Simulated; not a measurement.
**PdSb under pressure: fit and missing row**

PdSb, P6_3/mmc, a = 4.110 Å, c = 5.638 Å. The structure is a COD entry; whether it is the stable form wasn't checked. The program: r2SCAN, PAW, 500 eV, Γ-centred 12×12×8 mesh on 4 atoms, Gaussian smearing 0.10 eV; no spin polarisation. Cell and atoms are relaxed at each pressure, and no other structure is tried, so the rows at high pressure may lie past a change of phase.

```tsv
V (Å³/atom)	P (GPa)
16.791	40.00
18.182	19.99
19.180	10.00
19.823	5.00
20.277	2.00
20.616	0.01
?	-2.00
```

Question: Take V0 = 20.616 Å³/atom, count pressures from its P0 = 0.01 GPa, fit the third-order Birch–Murnaghan form to the other rows, and predict the missing volume.

Answer: With the Eulerian strain f = ½[(V0/V)^(2/3) − 1] and y = (P − P0)/[3f(1 + 2f)^(5/2)], the form is the line y = B0 + 1.5 B0 (B0′ − 4) f. Rows (f, y): 0.07331, 129.2; 0.04368, 123.7; 0.02466, 119.7; 0.01325, 117.6; 0.00556, 116.1. Means f = 0.03209, y = 121.26; Σ(Δf)² = 0.002947, ΣΔfΔy = 0.5730; the slope is their ratio. y = 115.0 + 194.4 f GPa, so B0 = 115.0 GPa and B0′ = 4 + 2 × (194.4)/(3 × 115.0) = 5.13. P = -2.00 GPa is met at f = -0.00607 (y = 113.82), so V = V0 (1 + 2f)^(−3/2) = 20.997 Å³/atom. The run gave 20.997 Å³/atom, the same to the digits shown.

Time and hardware: 7 of the runs behind this (inputs of 4 atoms) took 2.1 to 3.8 min of wall time each (median 2.9 min), on one thread of Arm Neoverse V1. For example: r2SCAN cell relaxation, 3.8 min. Launch command: `dft run input.yaml --threads 1 --pin off --max-ram 2560MiB --backend cpu --events-out ev --progress --plain --runs-dir out`. The hosts were shared with other jobs. The program was a development build.
